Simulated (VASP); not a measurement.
Crystal: WO3.

```
W O
1.0
     5.30310    0.00000    0.00000
     0.00000    5.30310    0.00000
     0.00000    0.00000    3.93480
W O
2 6
Direct
  0.00000 0.50000 0.06640
  0.50000 0.00000 0.93360
  0.00000 0.50000 0.50600
  0.50000 0.00000 0.49400
  0.25000 0.25000 0.00000
  0.75000 0.25000 0.00000
  0.75000 0.75000 0.00000
  0.25000 0.75000 0.00000
```

| Quantity | Value |
| --- | --- |
| Program | VASP 6.6.1 |
| Task | relaxation of cell and atoms |
| Functional | revPBE |
| Dispersion | D3(BJ) |
| Potentials or basis | VASP PAW PBE potentials, release 64 (W_sv, O) |
| Cutoff | 600 eV |
| k mesh | 5 × 5 × 7 |
| Occupations | fermi-dirac, width 0.05 eV |
| Spin | no spin polarisation |

At the start: pressure 10.4 GPa; volume 13.83 Å³/atom.

Where does the relaxation end?

Over 35 steps the energy falls by 59.1 meV/atom and the volume is 14.32 Å³/atom (+3.6 %); space group P4/nmm (No. 129, to 0.05 Å).

Step by step:
```tsv
step	energy change (eV)	largest force (eV/Å)	pressure (GPa)	volume (Å³)
1	0.0000	1.3330	10.35	110.66
2	0.7540	3.2497	-19.90	125.58
3	-0.4178	1.7452	2.88	115.19
4	0.3418	0.9090	-17.02	127.43
5	-0.4112	0.8911	-6.03	116.89
6	-0.4264	0.9340	-4.64	116.22
7	-0.4317	1.0606	-2.63	115.70
8	-0.2827	2.6313	7.10	113.11
9	-0.4672	0.1465	0.25	114.85
10	-0.4672	0.1264	0.31	114.83
11	-0.4707	0.1336	-0.95	114.98
12	-0.4707	0.1242	-0.92	114.97
13	-0.4723	0.0792	0.18	114.59
14	-0.4725	0.0411	-0.11	114.69
15	-0.4725	0.0420	-0.13	114.69
16	-0.4726	0.0391	0.00	114.65
17	-0.4726	0.0347	0.17	114.60
18	-0.4727	0.0244	0.13	114.61
19	-0.4727	0.0304	0.02	114.63
20	-0.4728	0.0219	-0.04	114.64
21	-0.4728	0.0087	-0.20	114.66
22	-0.4728	0.0089	-0.16	114.65
23	-0.4729	0.0108	-0.04	114.60
24	-0.4729	0.0106	-0.03	114.59
25	-0.4729	0.0112	0.02	114.57
26	-0.4729	0.0107	0.00	114.58
27	-0.4729	0.0102	0.00	114.59
28	-0.4729	0.0106	-0.01	114.59
29	-0.4729	0.0115	-0.02	114.59
30	-0.4729	0.0102	-0.02	114.59
31	-0.4729	0.0121	-0.03	114.59
32	-0.4729	0.0134	-0.03	114.59
33	-0.4729	0.0129	-0.03	114.59
34	-0.4729	0.0124	-0.03	114.59
35	-0.4729	0.0059	-0.04	114.59
```

Final structure:
```
CELL_PARAMETERS angstrom
5.34672 0.00000 0.00000
0.00000 5.34672 0.00000
0.00000 0.00000 4.00837
ATOMIC_POSITIONS crystal
W 0.00000 0.50000 0.06896
W 0.50000 0.00000 0.93104
O 0.00000 0.50000 0.50803
O 0.50000 0.00000 0.49197
O 0.25000 0.25000 0.00000
O 0.75000 0.25000 0.00000
O 0.75000 0.75000 0.00000
O 0.25000 0.75000 0.00000
```

Caveat: the PAW data sets were made with another functional, which shifts forces and pressure a little.

The revPBE+D3(BJ) cell relaxation behind this (8 atoms in its input) took 11 min on one MPI rank of Intel Xeon 6975P-C (Granite Rapids). Launch command: `mpirun -np 1 vasp_std > vasp.out`. The host was shared with other jobs, which can slow a run.
